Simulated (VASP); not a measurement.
# NbRu3 (Pm-3m) in VASP: a series of runs, part 3 of 4

VASP 6.6.1. Earlier steps stand in the parts before.

### Step 25. Equation of state, r2SCAN, 15.10 Å³/atom

INCAR reads:

```
ADDGRID = False
ALGO = Normal
EDIFF = 1E-6
ENCUT = 300
ISIF = 2
ISMEAR = 1
LASPH = True
LCHARG = False
LMIXTAU = True
LREAL = False
LWAVE = False
METAGGA = R2SCAN
NELM = 100
PREC = Accurate
SIGMA = 0.15
```

KPOINTS reads:

```
k-points
0
Gamma
  9 9 9
```

POSCAR reads:

```
NbRu3
1.0
    3.9235799373      0.0000000000      0.0000000000
    0.0000000000      3.9235799373      0.0000000000
    0.0000000000      0.0000000000      3.9235799373
Ru Nb
3 1
Direct
    0.5000000000      0.0000000000      0.5000000000
    0.5000000000      0.5000000000      0.0000000000
    0.0000000000      0.5000000000      0.5000000000
    0.0000000000      0.0000000000      0.0000000000
```

On the command line:

```
$ cat potpaw_PBE.64/Ru_pv/POTCAR potpaw_PBE.64/Nb_sv/POTCAR > POTCAR
$ mpirun -np 1 vasp_std > vasp.out
```

Wall time 99 s (1 thread of Intel Xeon Platinum 8259CL at 2.50GHz (Skylake/Cascade Lake), shared host); peak memory 0.16 GiB.

The run converged, but some of its settings lie outside the range that counts as converged, so its numbers aren't taken as properties of the crystal.

Results:

```
Free energy            : -101.7189 eV
Band gap on the k mesh : none (metal or under the smearing width)
```

Caveat: the cutoff is under 1.25 times the usual one of these potentials, so pressure, stress and relaxed cells hold a basis-set (Pulay) error; the PAW data sets were made with another functional, which shifts forces and pressure a little.

### Step 26. Equation of state, r2SCAN, 14.22 Å³/atom

Changes to INCAR since step 25:

```diff
@@ -3,3 +3,3 @@
 EDIFF = 1E-6
-ENCUT = 300
+ENCUT = 350
 ISIF = 2
```

KPOINTS is that of step 25.

POSCAR reads:

```
NbRu3
1.0
    3.8458647614      0.0000000000      0.0000000000
    0.0000000000      3.8458647614      0.0000000000
    0.0000000000      0.0000000000      3.8458647614
Ru Nb
3 1
Direct
    0.5000000000      0.0000000000      0.5000000000
    0.5000000000      0.5000000000      0.0000000000
    0.0000000000      0.5000000000      0.5000000000
    0.0000000000      0.0000000000      0.0000000000
```

On the command line:

```
$ cat potpaw_PBE.64/Ru_pv/POTCAR potpaw_PBE.64/Nb_sv/POTCAR > POTCAR
$ mpirun -np 1 vasp_std > vasp.out
```

Wall time 1.8 min (1 thread of Intel Xeon Platinum 8259CL at 2.50GHz (Skylake/Cascade Lake), shared host); peak memory 0.16 GiB.

These settings aren't checked as converged: the numbers below hold their error.

What came out:

```
Free energy            : -101.7092 eV
Pressure               : 5.9 GPa
Band gap on the k mesh : none (metal or under the smearing width)
```

Caveat: the cutoff is under 1.25 times the usual one of these potentials, so pressure, stress and relaxed cells hold a basis-set (Pulay) error; the PAW data sets were made with another functional, which shifts forces and pressure a little.

### Step 27. Equation of state, r2SCAN, 15.10 Å³/atom

INCAR is that of step 26.

KPOINTS is that of step 26.

POSCAR reads:

```
NbRu3
1.0
    3.9235799373      0.0000000000      0.0000000000
    0.0000000000      3.9235799373      0.0000000000
    0.0000000000      0.0000000000      3.9235799373
Ru Nb
3 1
Direct
    0.5000000000      0.0000000000      0.5000000000
    0.5000000000      0.5000000000      0.0000000000
    0.0000000000      0.5000000000      0.5000000000
    0.0000000000      0.0000000000      0.0000000000
```

Potentials or basis: VASP PAW PBE potentials, release 64 (Ru_pv, Nb_sv).

On the command line:

```
$ cat potpaw_PBE.64/Ru_pv/POTCAR potpaw_PBE.64/Nb_sv/POTCAR > POTCAR
$ mpirun -np 1 vasp_std > vasp.out
```

Run time: 1.7 min. Hardware: 1 thread of Intel Xeon Platinum 8259CL at 2.50GHz (Skylake/Cascade Lake), shared host; peak memory 0.16 GiB.

The run converged, but some of its settings lie outside the range that counts as converged, so its numbers aren't taken as properties of the crystal.

Results:

- Free energy: -101.6757 eV
- Pressure: -10.7 GPa
- Band gap on the k mesh: none (metal or under the smearing width)

Caveat: the cutoff is under 1.25 times the usual one of these potentials, so pressure, stress and relaxed cells hold a basis-set (Pulay) error; the PAW data sets were made with another functional, which shifts forces and pressure a little.

### Step 28. Equation of state, r2SCAN, 14.22 Å³/atom

Changes to INCAR since step 27:

```diff
@@ -3,3 +3,3 @@
 EDIFF = 1E-6
-ENCUT = 350
+ENCUT = 450
 ISIF = 2
```

KPOINTS reads:

```
k-points
0
Gamma
  8 8 8
```

POSCAR reads:

```
NbRu3
1.0
    3.8458647614      0.0000000000      0.0000000000
    0.0000000000      3.8458647614      0.0000000000
    0.0000000000      0.0000000000      3.8458647614
Ru Nb
3 1
Direct
    0.5000000000      0.0000000000      0.5000000000
    0.5000000000      0.5000000000      0.0000000000
    0.0000000000      0.5000000000      0.5000000000
    0.0000000000      0.0000000000      0.0000000000
```

On the command line:

```
$ cat potpaw_PBE.64/Ru_pv/POTCAR potpaw_PBE.64/Nb_sv/POTCAR > POTCAR
$ mpirun -np 1 vasp_std > vasp.out
```

It took 3.3 min on 1 thread of Intel Xeon Platinum 8259CL at 2.50GHz (Skylake/Cascade Lake), shared host; peak memory 0.19 GiB.

These settings aren't checked as converged: the numbers below hold their error.

Results:

```yaml
Free_energy: -101.7312 eV
Pressure: 6.7 GPa
Band_gap_on_the_k_mesh: none (metal or under the smearing width)
```

Caveat: the PAW data sets were made with another functional, which shifts forces and pressure a little.

### Step 29. Equation of state, r2SCAN, 15.10 Å³/atom

INCAR is that of step 28.

KPOINTS is that of step 28.

POSCAR reads:

```
NbRu3
1.0
    3.9235799373      0.0000000000      0.0000000000
    0.0000000000      3.9235799373      0.0000000000
    0.0000000000      0.0000000000      3.9235799373
Ru Nb
3 1
Direct
    0.5000000000      0.0000000000      0.5000000000
    0.5000000000      0.5000000000      0.0000000000
    0.0000000000      0.5000000000      0.5000000000
    0.0000000000      0.0000000000      0.0000000000
```

On the command line:

```
$ cat potpaw_PBE.64/Ru_pv/POTCAR potpaw_PBE.64/Nb_sv/POTCAR > POTCAR
$ mpirun -np 1 vasp_std > vasp.out
```

Run time: 4 min. Hardware: 1 thread of Intel Xeon Platinum 8259CL at 2.50GHz (Skylake/Cascade Lake), shared host; peak memory 0.19 GiB.

These settings aren't checked as converged: the numbers below hold their error.

What came out:

```
Free energy            : -101.6904 eV
Pressure               : -10.1 GPa
Band gap on the k mesh : none (metal or under the smearing width)
```

Caveat: the PAW data sets were made with another functional, which shifts forces and pressure a little.

### Step 30. Equation of state, r2SCAN, 14.22 Å³/atom

Changes to INCAR since step 29:

```diff
@@ -3,3 +3,3 @@
 EDIFF = 1E-6
-ENCUT = 450
+ENCUT = 250
 ISIF = 2
```

KPOINTS reads:

```
k-points
0
Gamma
  11 11 11
```

POSCAR reads:

```
NbRu3
1.0
    3.8458647614      0.0000000000      0.0000000000
    0.0000000000      3.8458647614      0.0000000000
    0.0000000000      0.0000000000      3.8458647614
Ru Nb
3 1
Direct
    0.5000000000      0.0000000000      0.5000000000
    0.5000000000      0.5000000000      0.0000000000
    0.0000000000      0.5000000000      0.5000000000
    0.0000000000      0.0000000000      0.0000000000
```

Potentials or basis: VASP PAW PBE potentials, release 64 (Ru_pv, Nb_sv).

On the command line:

```
$ cat potpaw_PBE.64/Ru_pv/POTCAR potpaw_PBE.64/Nb_sv/POTCAR > POTCAR
$ mpirun -np 1 vasp_std > vasp.out
```

Wall time 2.4 min (1 thread of Intel Xeon Platinum 8259CL at 2.50GHz (Skylake/Cascade Lake), shared host); peak memory 0.15 GiB.

The run converged, but a check on its numbers failed (symmetry, net force, bounds or a known fault of this set-up), so they aren't taken as properties of the crystal.

Caveat: the cutoff lies under the usual one of these potentials, so the numbers hold a large basis-set error; the PAW data sets were made with another functional, which shifts forces and pressure a little.

### Step 31. Equation of state, r2SCAN, 15.10 Å³/atom

INCAR is that of step 30.

KPOINTS is that of step 30.

POSCAR reads:

```
NbRu3
1.0
    3.9235799373      0.0000000000      0.0000000000
    0.0000000000      3.9235799373      0.0000000000
    0.0000000000      0.0000000000      3.9235799373
Ru Nb
3 1
Direct
    0.5000000000      0.0000000000      0.5000000000
    0.5000000000      0.5000000000      0.0000000000
    0.0000000000      0.5000000000      0.5000000000
    0.0000000000      0.0000000000      0.0000000000
```

On the command line:

```
$ cat potpaw_PBE.64/Ru_pv/POTCAR potpaw_PBE.64/Nb_sv/POTCAR > POTCAR
$ mpirun -np 1 vasp_std > vasp.out
```

Wall time 2.5 min (1 thread of Intel Xeon Platinum 8259CL at 2.50GHz (Skylake/Cascade Lake), shared host); peak memory 0.14 GiB.

The run converged, but a check on its numbers failed (symmetry, net force, bounds or a known fault of this set-up), so they aren't taken as properties of the crystal.

Caveat: the cutoff lies under the usual one of these potentials, so the numbers hold a large basis-set error; the PAW data sets were made with another functional, which shifts forces and pressure a little.

### Step 32. Equation of state, r2SCAN, 14.22 Å³/atom

Changes to INCAR since step 31:

```diff
@@ -3,3 +3,3 @@
 EDIFF = 1E-6
-ENCUT = 250
+ENCUT = 550
 ISIF = 2
```

KPOINTS reads:

```
k-points
0
Gamma
  8 8 8
```

POSCAR reads:

```
NbRu3
1.0
    3.8458647614      0.0000000000      0.0000000000
    0.0000000000      3.8458647614      0.0000000000
    0.0000000000      0.0000000000      3.8458647614
Ru Nb
3 1
Direct
    0.5000000000      0.0000000000      0.5000000000
    0.5000000000      0.5000000000      0.0000000000
    0.0000000000      0.5000000000      0.5000000000
    0.0000000000      0.0000000000      0.0000000000
```

On the command line:

```
$ cat potpaw_PBE.64/Ru_pv/POTCAR potpaw_PBE.64/Nb_sv/POTCAR > POTCAR
$ mpirun -np 1 vasp_std > vasp.out
```

Run time: 4.7 min. Hardware: 1 thread of Intel Xeon Platinum 8259CL at 2.50GHz (Skylake/Cascade Lake), shared host; peak memory 0.21 GiB.

These settings aren't checked as converged: the numbers below hold their error.

Results:

| Property | Result |
| --- | --- |
| Free energy | -101.7315 eV |
| Pressure | 6.9 GPa |
| Band gap on the k mesh | none (metal or under the smearing width) |

Caveat: the PAW data sets were made with another functional, which shifts forces and pressure a little.

### Step 33. Equation of state, r2SCAN, 15.10 Å³/atom

INCAR is that of step 32.

KPOINTS is that of step 32.

POSCAR reads:

```
NbRu3
1.0
    3.9235799373      0.0000000000      0.0000000000
    0.0000000000      3.9235799373      0.0000000000
    0.0000000000      0.0000000000      3.9235799373
Ru Nb
3 1
Direct
    0.5000000000      0.0000000000      0.5000000000
    0.5000000000      0.5000000000      0.0000000000
    0.0000000000      0.5000000000      0.5000000000
    0.0000000000      0.0000000000      0.0000000000
```

Potentials or basis: VASP PAW PBE potentials, release 64 (Ru_pv, Nb_sv).

On the command line:

```
$ cat potpaw_PBE.64/Ru_pv/POTCAR potpaw_PBE.64/Nb_sv/POTCAR > POTCAR
$ mpirun -np 1 vasp_std > vasp.out
```

It took 4.5 min on 1 thread of Intel Xeon Platinum 8259CL at 2.50GHz (Skylake/Cascade Lake), shared host; peak memory 0.21 GiB.

These settings aren't checked as converged: the numbers below hold their error.

Results:

```yaml
Free_energy: -101.6893 eV
Pressure: -9.9 GPa
Band_gap_on_the_k_mesh: none (metal or under the smearing width)
```

Caveat: the PAW data sets were made with another functional, which shifts forces and pressure a little.

### Step 34. Equation of state, r2SCAN, 14.22 Å³/atom

Changes to INCAR since step 33:

```diff
@@ -3,3 +3,3 @@
 EDIFF = 1E-6
-ENCUT = 550
+ENCUT = 250
 ISIF = 2
```

KPOINTS reads:

```
k-points
0
Gamma
  12 12 12
```

POSCAR reads:

```
NbRu3
1.0
    3.8458647614      0.0000000000      0.0000000000
    0.0000000000      3.8458647614      0.0000000000
    0.0000000000      0.0000000000      3.8458647614
Ru Nb
3 1
Direct
    0.5000000000      0.0000000000      0.5000000000
    0.5000000000      0.5000000000      0.0000000000
    0.0000000000      0.5000000000      0.5000000000
    0.0000000000      0.0000000000      0.0000000000
```

On the command line:

```
$ cat potpaw_PBE.64/Ru_pv/POTCAR potpaw_PBE.64/Nb_sv/POTCAR > POTCAR
$ mpirun -np 1 vasp_std > vasp.out
```

It took 3.9 min on 1 thread of Intel Xeon Platinum 8259CL at 2.50GHz (Skylake/Cascade Lake), shared host; peak memory 0.16 GiB.

The run converged, but a check on its numbers failed (symmetry, net force, bounds or a known fault of this set-up), so they aren't taken as properties of the crystal.

Caveat: the cutoff lies under the usual one of these potentials, so the numbers hold a large basis-set error; the PAW data sets were made with another functional, which shifts forces and pressure a little.

### Step 35. Equation of state, r2SCAN, 15.10 Å³/atom

INCAR is that of step 34.

KPOINTS is that of step 34.

POSCAR reads:

```
NbRu3
1.0
    3.9235799373      0.0000000000      0.0000000000
    0.0000000000      3.9235799373      0.0000000000
    0.0000000000      0.0000000000      3.9235799373
Ru Nb
3 1
Direct
    0.5000000000      0.0000000000      0.5000000000
    0.5000000000      0.5000000000      0.0000000000
    0.0000000000      0.5000000000      0.5000000000
    0.0000000000      0.0000000000      0.0000000000
```

On the command line:

```
$ cat potpaw_PBE.64/Ru_pv/POTCAR potpaw_PBE.64/Nb_sv/POTCAR > POTCAR
$ mpirun -np 1 vasp_std > vasp.out
```

It took 4 min on 1 thread of Intel Xeon Platinum 8259CL at 2.50GHz (Skylake/Cascade Lake), shared host; peak memory 0.16 GiB.

The run converged, but a check on its numbers failed (symmetry, net force, bounds or a known fault of this set-up), so they aren't taken as properties of the crystal.

Caveat: the cutoff lies under the usual one of these potentials, so the numbers hold a large basis-set error; the PAW data sets were made with another functional, which shifts forces and pressure a little.

### Step 36. Equation of state, r2SCAN, 14.22 Å³/atom

Changes to INCAR since step 35:

```diff
@@ -3,3 +3,3 @@
 EDIFF = 1E-6
-ENCUT = 250
+ENCUT = 300
 ISIF = 2
```

KPOINTS reads:

```
k-points
0
Gamma
  11 11 11
```

POSCAR reads:

```
NbRu3
1.0
    3.8458647614      0.0000000000      0.0000000000
    0.0000000000      3.8458647614      0.0000000000
    0.0000000000      0.0000000000      3.8458647614
Ru Nb
3 1
Direct
    0.5000000000      0.0000000000      0.5000000000
    0.5000000000      0.5000000000      0.0000000000
    0.0000000000      0.5000000000      0.5000000000
    0.0000000000      0.0000000000      0.0000000000
```

Potentials or basis: VASP PAW PBE potentials, release 64 (Ru_pv, Nb_sv).

On the command line:

```
$ cat potpaw_PBE.64/Ru_pv/POTCAR potpaw_PBE.64/Nb_sv/POTCAR > POTCAR
$ mpirun -np 1 vasp_std > vasp.out
```

Run time: 3.2 min. Hardware: 1 thread of Intel Xeon Platinum 8259CL at 2.50GHz (Skylake/Cascade Lake), shared host; peak memory 0.17 GiB.

These settings aren't checked as converged: the numbers below hold their error.

Results:

| Quantity | Value |
| --- | --- |
| Free energy | -101.7726 eV |
| Band gap on the k mesh | none (metal or under the smearing width) |

Caveat: the cutoff is under 1.25 times the usual one of these potentials, so pressure, stress and relaxed cells hold a basis-set (Pulay) error; the PAW data sets were made with another functional, which shifts forces and pressure a little.

### Step 37. Equation of state, r2SCAN, 15.10 Å³/atom

INCAR is that of step 36.

KPOINTS is that of step 36.

POSCAR reads:

```
NbRu3
1.0
    3.9235799373      0.0000000000      0.0000000000
    0.0000000000      3.9235799373      0.0000000000
    0.0000000000      0.0000000000      3.9235799373
Ru Nb
3 1
Direct
    0.5000000000      0.0000000000      0.5000000000
    0.5000000000      0.5000000000      0.0000000000
    0.0000000000      0.5000000000      0.5000000000
    0.0000000000      0.0000000000      0.0000000000
```

On the command line:

```
$ cat potpaw_PBE.64/Ru_pv/POTCAR potpaw_PBE.64/Nb_sv/POTCAR > POTCAR
$ mpirun -np 1 vasp_std > vasp.out
```

It took 3.5 min on 1 thread of Intel Xeon Platinum 8259CL at 2.50GHz (Skylake/Cascade Lake), shared host; peak memory 0.17 GiB.

These settings aren't checked as converged: the numbers below hold their error.

What came out:

```yaml
Free_energy: -101.7384 eV
Band_gap_on_the_k_mesh: none (metal or under the smearing width)
```

Caveat: the cutoff is under 1.25 times the usual one of these potentials, so pressure, stress and relaxed cells hold a basis-set (Pulay) error; the PAW data sets were made with another functional, which shifts forces and pressure a little.

### Step 38. Equation of state, r2SCAN, 14.22 Å³/atom

Changes to INCAR since step 37:

```diff
@@ -3,3 +3,3 @@
 EDIFF = 1E-6
-ENCUT = 300
+ENCUT = 450
 ISIF = 2
```

KPOINTS reads:

```
k-points
0
Gamma
  9 9 9
```

POSCAR reads:

```
NbRu3
1.0
    3.8458647614      0.0000000000      0.0000000000
    0.0000000000      3.8458647614      0.0000000000
    0.0000000000      0.0000000000      3.8458647614
Ru Nb
3 1
Direct
    0.5000000000      0.0000000000      0.5000000000
    0.5000000000      0.5000000000      0.0000000000
    0.0000000000      0.5000000000      0.5000000000
    0.0000000000      0.0000000000      0.0000000000
```

On the command line:

```
$ cat potpaw_PBE.64/Ru_pv/POTCAR potpaw_PBE.64/Nb_sv/POTCAR > POTCAR
$ mpirun -np 1 vasp_std > vasp.out
```

Wall time 3.9 min (1 thread of Intel Xeon Platinum 8259CL at 2.50GHz (Skylake/Cascade Lake), shared host); peak memory 0.19 GiB.

These settings aren't checked as converged: the numbers below hold their error.

Results:

```yaml
Free_energy: -101.6956 eV
Pressure: 6.8 GPa
Band_gap_on_the_k_mesh: none (metal or under the smearing width)
```

Caveat: the PAW data sets were made with another functional, which shifts forces and pressure a little.

### Step 39. Equation of state, r2SCAN, 15.10 Å³/atom

INCAR is that of step 38.

KPOINTS is that of step 38.

POSCAR reads:

```
NbRu3
1.0
    3.9235799373      0.0000000000      0.0000000000
    0.0000000000      3.9235799373      0.0000000000
    0.0000000000      0.0000000000      3.9235799373
Ru Nb
3 1
Direct
    0.5000000000      0.0000000000      0.5000000000
    0.5000000000      0.5000000000      0.0000000000
    0.0000000000      0.5000000000      0.5000000000
    0.0000000000      0.0000000000      0.0000000000
```

Potentials or basis: VASP PAW PBE potentials, release 64 (Ru_pv, Nb_sv).

On the command line:

```
$ cat potpaw_PBE.64/Ru_pv/POTCAR potpaw_PBE.64/Nb_sv/POTCAR > POTCAR
$ mpirun -np 1 vasp_std > vasp.out
```

Wall time 3.9 min (1 thread of Intel Xeon Platinum 8259CL at 2.50GHz (Skylake/Cascade Lake), shared host); peak memory 0.19 GiB.

The run converged, but some of its settings lie outside the range that counts as converged, so its numbers aren't taken as properties of the crystal.

Results:

* Free energy: -101.6582 eV
* Pressure: -9.9 GPa
* Band gap on the k mesh: none (metal or under the smearing width)

Caveat: the PAW data sets were made with another functional, which shifts forces and pressure a little.

### Step 40. Equation of state, r2SCAN, 14.22 Å³/atom

Changes to INCAR since step 39:

```diff
@@ -14,2 +14,2 @@
 PREC = Accurate
-SIGMA = 0.15
+SIGMA = 0.4
```

KPOINTS is that of step 39.

POSCAR reads:

```
NbRu3
1.0
    3.8458647614      0.0000000000      0.0000000000
    0.0000000000      3.8458647614      0.0000000000
    0.0000000000      0.0000000000      3.8458647614
Ru Nb
3 1
Direct
    0.5000000000      0.0000000000      0.5000000000
    0.5000000000      0.5000000000      0.0000000000
    0.0000000000      0.5000000000      0.5000000000
    0.0000000000      0.0000000000      0.0000000000
```

On the command line:

```
$ cat potpaw_PBE.64/Ru_pv/POTCAR potpaw_PBE.64/Nb_sv/POTCAR > POTCAR
$ mpirun -np 1 vasp_std > vasp.out
```

It took 3.4 min on 1 thread of Intel Xeon Platinum 8259CL at 2.50GHz (Skylake/Cascade Lake), shared host; peak memory 0.19 GiB.

The run converged, but some of its settings lie outside the range that counts as converged, so its numbers aren't taken as properties of the crystal.

What came out:

| Property | Result |
| --- | --- |
| Free energy | -101.7030 eV |
| Pressure | 6.8 GPa |
| Band gap on the k mesh | none (metal or under the smearing width) |

Caveat: the PAW data sets were made with another functional, which shifts forces and pressure a little.

### Step 41. Equation of state, r2SCAN, 15.10 Å³/atom

INCAR is that of step 40.

KPOINTS is that of step 40.

POSCAR reads:

```
NbRu3
1.0
    3.9235799373      0.0000000000      0.0000000000
    0.0000000000      3.9235799373      0.0000000000
    0.0000000000      0.0000000000      3.9235799373
Ru Nb
3 1
Direct
    0.5000000000      0.0000000000      0.5000000000
    0.5000000000      0.5000000000      0.0000000000
    0.0000000000      0.5000000000      0.5000000000
    0.0000000000      0.0000000000      0.0000000000
```

On the command line:

```
$ cat potpaw_PBE.64/Ru_pv/POTCAR potpaw_PBE.64/Nb_sv/POTCAR > POTCAR
$ mpirun -np 1 vasp_std > vasp.out
```

Run time: 3.5 min. Hardware: 1 thread of Intel Xeon Platinum 8259CL at 2.50GHz (Skylake/Cascade Lake), shared host; peak memory 0.19 GiB.

These settings aren't checked as converged: the numbers below hold their error.

Results:

```yaml
Free_energy: -101.6645 eV
Pressure: -9.9 GPa
Band_gap_on_the_k_mesh: none (metal or under the smearing width)
```

Caveat: the PAW data sets were made with another functional, which shifts forces and pressure a little.

(Continued in part 4 of 4.)
